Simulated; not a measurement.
AlAs: equation of state with B3LYP

Crystal: AlAs.

```
CELL_PARAMETERS angstrom
0.00000 2.83040 2.83040
2.83040 0.00000 2.83040
2.83040 2.83040 0.00000
ATOMIC_POSITIONS crystal
As 0.75000 0.75000 0.75000
Al 0.00000 0.00000 0.00000
```

```json
{
 "Program": "unnamed code",
 "Task": "equation of state",
 "Functional": "B3LYP",
 "Potentials or basis": "built-in PAW",
 "Cutoff": "420 eV",
 "Density cutoff": "1680 eV",
 "k mesh": "4 × 4 × 4",
 "Occupations": "fermi-dirac, width 0.05 eV",
 "Spin": "no spin polarisation"
}
```

The equilibrium volume is 23.64 Å³/atom and the bulk modulus is 69 GPa. The pressure derivative of the bulk modulus is 4.2.

Energy against volume, from the lowest point:
| volume (Å³/atom) | energy (meV/atom) |
| --- | --- |
| 21.314 | 59.32 |
| 21.768 | 37.08 |
| 22.221 | 20.52 |
| 22.675 | 9.15 |
| 23.128 | 2.49 |
| 23.582 | 0.00 |
| 24.035 | 1.34 |

All runs of the series together: 79 s on 2 threads of Arm Neoverse N1, on a shared host.

Caveat: the k mesh is coarse (spacing up to 0.48 Å⁻¹), so the values aren't converged, least of all with exact exchange; the potentials were made for another functional, which shifts forces and pressure. Zero-point motion and thermal expansion aren't in these numbers.
